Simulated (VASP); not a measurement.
Runs of VASP 6.6.1 on TiGa11As12 (a cell with a defect). The cell holds a defect, 24 atoms: a = 11.993 Å, b = 7.996 Å, c = 7.996 Å, α = 60.00°, β = 60.00°, γ = 60.00°. 

```tsv
task	level	spin	U	fixed moment (μB)	cell	k mesh	grid for exact exchange (PRECFOCK)	screening parameter	mesh quality	moment (μB)	largest force (eV/Å)
single point	PBEsol	collinear, ferromagnetic start	-	2	as given	2 × 2 × 2	-	-	coarse	2.00	0.47
relaxation of the atoms	PBEsol+U	collinear, ferromagnetic start	Ti d U = 3 eV	2	atoms relaxed from: atoms moved at random, drawn with an rms of 0.05 Å	2 × 2 × 2	-	-	coarse	2.00	0.02
single point	HSE06	collinear, ferromagnetic start	-	2	as given	2 × 2 × 2	Fast	0.2 1/A	coarse	2.00	(a)
single point	PBEsol+U	collinear, ferromagnetic start	Ti d U = 3 eV	2	as given	2 × 3 × 3	-	-	not flagged	2.00	0.09
single point	PBEsol+U	collinear, ferromagnetic start	Ti d U = 3 eV	-	as given	2 × 2 × 2	-	-	coarse	1.74	0.07
single point	PBEsol+U	collinear, zero start	Ti d U = 3 eV	0	as given	2 × 2 × 2	-	-	coarse	0.00	(b)
single point	PBEsol+U	collinear, ferromagnetic start	Ti d U = 5 eV	2	as given	2 × 2 × 2	-	-	coarse	2.00	0.38
```

Alike in all rows: potentials or basis VASP PAW PBE potentials, release 64 (Ti_sv, Ga_d, As); cutoff (eV) 350; smearing gaussian 0.03 eV.

Q: Estimate the missing entries.

A: (a) 0.12; (b) 0.51.

Caveats: some runs use coarse meshes; the PAW data sets were made with another functional, which shifts forces and pressure a little; the total moment is fixed, so each spin has its own Fermi level (some runs); the U is typed as a test and isn't derived for this compound (some runs).

Wall times with 24 atoms in the input: PBEsol single point, 5.1 min; PBEsol+U single point (4 runs), 6 to 18 min each; HSE06 single point, 37 min; PBEsol+U relaxation, 42 min. They ran on 4 MPI ranks of Intel Xeon 6975P-C (Granite Rapids). Launch command: `mpirun -np 4 vasp_std > vasp.out`. The times give a sense of scale, and aren't a controlled comparison. The hosts were shared with other jobs, which can slow a run.
